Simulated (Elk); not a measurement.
# Where the states of SiRh lie

```cif
data_structure
_symmetry_space_group_name_H-M 'Pm-3m'
_symmetry_Int_Tables_number 221
_cell_length_a 2.9830
_cell_length_b 2.9830
_cell_length_c 2.9830
_cell_angle_alpha 90.000
_cell_angle_beta 90.000
_cell_angle_gamma 90.000
_cell_volume 26.54
loop_
_atom_site_label
_atom_site_type_symbol
_atom_site_symmetry_multiplicity
_atom_site_Wyckoff_symbol
_atom_site_fract_x
_atom_site_fract_y
_atom_site_fract_z
_atom_site_occupancy
Si1 Si 1 b 0.50000 0.50000 0.50000 1
Rh1 Rh 1 a 0.00000 0.00000 0.00000 1
```

The runs use the primitive cell with vectors (2.983, 0.000, 0.000), (0.000, 2.983, 0.000), (0.000, 0.000, 2.983) Å, to which the k mesh refers.

Structure from Materials Project entry mp-10110 (possibly hypothetical), not relaxed further.

Spin polarisation is left out, and whether a magnetic state lies lower isn't shown here.

These are results of Elk 11.2.3 with local patches, DFT, PBE, all-electron APW+lo, Dirac cores, scalar-relativistic bands, not measurements.

Sampling and basis: a Γ-centred 10×10×10 k mesh, Fermi–Dirac smearing of 0.0272 eV, R·Kmax = 8 on the mean sphere radius, lmax = 10, no spin polarisation; Elk's stock basis has no local orbital for empty d or f shells, so empty levels can lie too high; no run of a second program bears this one out, and levels, gaps and moments can depend on Elk's basis and start.

States per eV and cell, averaged over 0.6 eV, from -12.5 to 6.4 eV, with energies (bin centres) from the Fermi level; empty bins are left out. The partial columns, the largest 4 alone, are parts inside the muffin-tin spheres by angular momentum, or the part between the spheres (interstitial), summed over atoms of an element.

```
E (eV)  total  Rh d  interstitial  Si p  Si s
 -12.3   0.14  0.00          0.07  0.00  0.05
 -11.7   0.21  0.00          0.10  0.00  0.07
 -11.1   0.29  0.01          0.14  0.01  0.10
 -10.5   0.39  0.01          0.18  0.01  0.13
 -10.0   0.65  0.04          0.28  0.02  0.23
  -9.4   0.97  0.15          0.39  0.02  0.35
  -8.8   0.49  0.11          0.18  0.02  0.16
  -8.2   0.20  0.06          0.07  0.01  0.05
  -7.6   0.19  0.04          0.08  0.03  0.02
  -7.1   0.34  0.07          0.15  0.06  0.01
  -6.5   1.03  0.33          0.41  0.17  0.01
  -5.9   1.69  0.62          0.64  0.27  0.02
  -5.3   1.29  0.61          0.43  0.16  0.01
  -4.8   1.88  1.01          0.57  0.20  0.00
  -4.2   0.96  0.61          0.24  0.07  0.00
  -3.6   2.44  1.78          0.45  0.10  0.00
  -3.0   2.84  2.08          0.48  0.13  0.02
  -2.4   2.78  2.13          0.41  0.06  0.04
  -1.9   1.34  1.04          0.19  0.03  0.01
  -1.3   0.50  0.30          0.10  0.02  0.04
  -0.7   0.27  0.20          0.03  0.01  0.02
  -0.1   1.88  1.29          0.26  0.15  0.07
   0.5   1.10  0.58          0.21  0.13  0.07
   1.0   0.74  0.30          0.18  0.11  0.07
   1.6   0.69  0.26          0.15  0.10  0.11
   2.2   0.90  0.32          0.20  0.14  0.15
   2.8   0.70  0.20          0.19  0.14  0.08
   3.3   0.85  0.24          0.25  0.16  0.05
   3.9   0.99  0.28          0.31  0.19  0.03
   4.5   0.93  0.25          0.29  0.23  0.02
   5.1   1.16  0.30          0.37  0.33  0.01
   5.7   1.09  0.22          0.36  0.34  0.01
   6.2   0.71  0.13          0.25  0.19  0.00
```

Q: Which of the resolved shells contributes most within 0.3 eV of the Fermi level?

A: Rh d, with 65 % of all states there; Si p follows with 9 %.

Q: Where is the centre of the filled Rh d states between -15 eV and the top of the filled states?

A: -3.42 eV from the Fermi level.

Run time: the Elk run behind this (2 atoms in its input) took 29 s on one thread (processor not recorded).
